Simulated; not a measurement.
# Relaxation: LuPt3

Launch command:

```bash
dft run input.yaml --threads 1 --pin off --max-ram 2560MiB --backend cpu --events-out ev --progress --plain --runs-dir out
```

input.yaml:

```yaml
crystal:
  lattice:
    - [4.05134, 0.0, 0.0]
    - [0.0, 4.05134, 0.0]
    - [0.0, 0.0, 4.05134]
  atoms:
    - { symbol: Pt, position: [0.0, 0.5, 0.5] }
    - { symbol: Pt, position: [0.5, 0.0, 0.5] }
    - { symbol: Pt, position: [0.5, 0.5, 0.0] }
    - { symbol: Lu, position: [0.0, 0.0, 0.0] }
  symmetry: { tolerance: 0.0003 }
kpoints:
  mp_grid: { grid: [5, 5, 5], shift: [0, 0, 0] }
magnetization:
  spin_polarized: false
scf:
  occupations: { method: fermi_dirac }
  mixing: { preconditioner: kerker_dos }
  initial_density: { chi_scale: 0.1 }
hamiltonian:
  pseudopotentials: { kind: paw }
  xc: pbe
  dispersion: d4
basis:
  ecutwfc: 420
output:
  forces: true
  stress: true
  eigenvalues: true
relax:
  max_steps: 40
  cell: {}
```

Origin of the cell: a database entry, scaled a little.

The smearing width isn't typed, so it takes its default of 0.1 eV.

Output (shortened):

```
Pseudopotentials: kind: paw
Pseudopotential: Pt, paw, valence charge 18, recommended cutoff 420 eV (normal), Pt.paw
Pseudopotential: Lu, paw, valence charge 25, recommended cutoff 420 eV (normal), Lu.paw
Functional definition: PBE
  exchange = pbe_x(kappa = kappa, mu = beta*pi^2/3)
  correlation = pbe_c(beta = beta)
Crystal: 4 atoms, lattice volume = 66.496 Å³
Basis set: ecut = 420 eV, 1309 PW (Γ), exchange–correlation on 60×60×60 points (8 copies of the dense FFT grid, shifted against one another)
Bands: 48, of which v1, the nominal top of the filled ones, is band 40 counted from 1 (39 counted from 0)
Symmetry: 48 space group operations
Space group: Pm-3m (ITA 221), of the structure as read, at distance tolerance 1.2e-3 Å
k-points: 10 of 125
[… 4 lines left out …]
Initial density: superposition of atomic densities (chi_scale 0.1, normalization cell, long waves kept (reshape's long-wave potential 0.00 eV rms))
Functional: x = pbe(κ = 0.804, μ = 0.219515), c = pbe(β = 0.066725)
SCF iter   1: F=—  HF=-52322.302179 eV  Δρ=2.63e-1  dr2=9.41e1
SCF iter   2: F=—  HF=-52309.367235 eV  Δρ=4.98e-2  dr2=3.73e0
SCF iter   3: F=—  HF=-52308.641391 eV  Δρ=4.01e-2  dr2=1.39e0  defer=9
SCF iter   4: F=—  HF=-52308.028468 eV  Δρ=1.90e-2  dr2=3.64e-1  defer=14
SCF iter   5: F=—  HF=-52308.107866 eV  Δρ=9.90e-3  dr2=4.71e-2  defer=14
SCF iter   6: F=—  HF=-52308.109534 eV  Δρ=4.06e-3  dr2=1.06e-2  defer=16
SCF iter   7: F=—  HF=-52308.096801 eV  Δρ=6.38e-4  dr2=2.79e-4  defer=16
SCF iter   8: F=—  HF=-52308.096783 eV  Δρ=1.70e-4  dr2=1.47e-5  defer=16
SCF iter   9: F=—  HF=-52308.096772 eV  Δρ=1.17e-4  dr2=7.54e-6  defer=16
SCF iter  10: F=—  HF=-52308.096770 eV  Δρ=2.95e-5  dr2=4.21e-7  defer=16
SCF iter  11: F=-52308.096770 eV  HF=-52308.096770 eV  Δρ=3.60e-6  dr2=7.69e-9
relax step   1: F+E_penalty+E_count = -52308.096770 eV  Δ(F+E_penalty+E_count) = +0.000e0 eV  max|allowed force component| = 0.0 eV/Å  Δτ_max = 0.0000 Å  P = -0.621 GPa  Ω = 66.496 Å³  (11 SC […]
relax step   2: F+E_penalty+E_count = -52308.095266 eV  Δ(F+E_penalty+E_count) = +1.504e-3 eV  max|allowed force component| = 0.0 eV/Å  Δτ_max = 0.0000 Å  P = +1.497 GPa  Ω = 65.802 Å³  energ […]
relax step   3: F+E_penalty+E_count = -52308.097276 eV  Δ(F+E_penalty+E_count) = -5.059e-4 eV  max|allowed force component| = 0.0 eV/Å  Δτ_max = 0.0000 Å  P = -0.009 GPa  Ω = 66.291 Å³  energ […]
relax step   4: F+E_penalty+E_count = -52308.097190 eV  Δ(F+E_penalty+E_count) = +8.570e-5 eV  max|allowed force component| = 0.0 eV/Å  Δτ_max = 0.0000 Å  P = -0.009 GPa  Ω = 66.291 Å³  stress off target by 8.96e-3 GPa […]
SCF 4 converged in 4 iterations: F = -52308.097190 eV  dr2 = 1.12e-11
basis re-selected at this cell: Δ(F+E_penalty+E_count) = +8.570e-5 eV, ΔP = +0.000 GPa vs the last step (what re-selecting the basis moved, of the pressure what is left beyond the Pulay corre […]
SCF converged after 4 iterations
Free energy (F): -52308.097190 eV
Harris-Foulkes:  -52308.097190 eV  (|F-HF|=2.91e-11)
Internal energy: -52308.038637 eV  (E = F + TS)
E sigma→0 (E₀):  -52308.067914 eV
Entropy (-TS):   -0.058553 eV (-14.638 meV/atom)
Fermi energy:    21.817836 eV
--- Per-component energies (eV) ---
  E_band       = -235.772120
  E_kinetic    = 2341.679624
  E_local      = -10343.188526  (includes V_loc(G=0)·N_el)
  E_nonlocal   = 1175.048909
  E_hartree    = 4140.223692
  E_xc         = -1008.413854
  E_vxc        = -1173.291387  (∫ρ·V_xc dr)
  E_paw        = -35737.538221  (= ΣΔE_a)
  E_vpaw       = -516.469044  (= ΣTr[D̂ρ^β])
  E_aug_tail   = 0.000698  (compensation charges beyond the density's cutoff)
  E_ewald      = -12873.370556
  E_disp       = -2.480403  (pairwise vdW)
  E_smearing   = -0.058553  (= −TS)
  Σ components = -52308.097190   (vs F -52308.097190, Δ=0.00e0)
--- Forces (eV/Å), atoms counted from 1 ---
  atom   1  Pt    -0.000000     0.000000     0.000000
  atom   2  Pt    -0.000000     0.000000     0.000000
  atom   3  Pt     0.000000     0.000000     0.000000
  atom   4  Lu    -0.000000     0.000000     0.000000
  max |Σ_I F_I| component: 0.0 eV/Å
--- Stress (GPa, compression-positive) ---
       -0.008956      -0.000000       0.000000
       -0.000000      -0.008956       0.000000
        0.000000       0.000000      -0.008956
  P = ⅓ Tr σ = -0.0090 GPa (-0.090 kbar)
--- Relaxed structure (3 steps of the walk, 2 accepted, 1 SCFs on fresh bases) ---
  F+E_penalty+E_count = -52308.097190 eV   max|allowed force component| = 0.0 eV/Å   (the final SCF, on the basis selected at the relaxed cell)
  cell:  # Å, volume = 66.2911 Å³
    - [4.047173, 0.0, 0.0]
    - [0.0, 4.047173, 0.0]
    - [0.0, 0.0, 4.047173]
  atoms:
    - { symbol: Pt, position: [0.0, 0.5, 0.5] }
    - { symbol: Pt, position: [0.5, 0.0, 0.5] }
    - { symbol: Pt, position: [0.5, 0.5, 0.0] }
    - { symbol: Lu, position: [0.0, 0.0, 0.0] }
```

Caveats: no moments, though an odd count or open d shells may carry them; no spin-orbit coupling, though heavy elements are present; the k mesh is coarse if the cell is a metal; the relaxation held the start's symmetry, so the end may be a saddle point.

The run took 12 s on 1 thread of Arm Neoverse V2, on a shared host, peak memory 0.33 GiB, from the program's own first density.
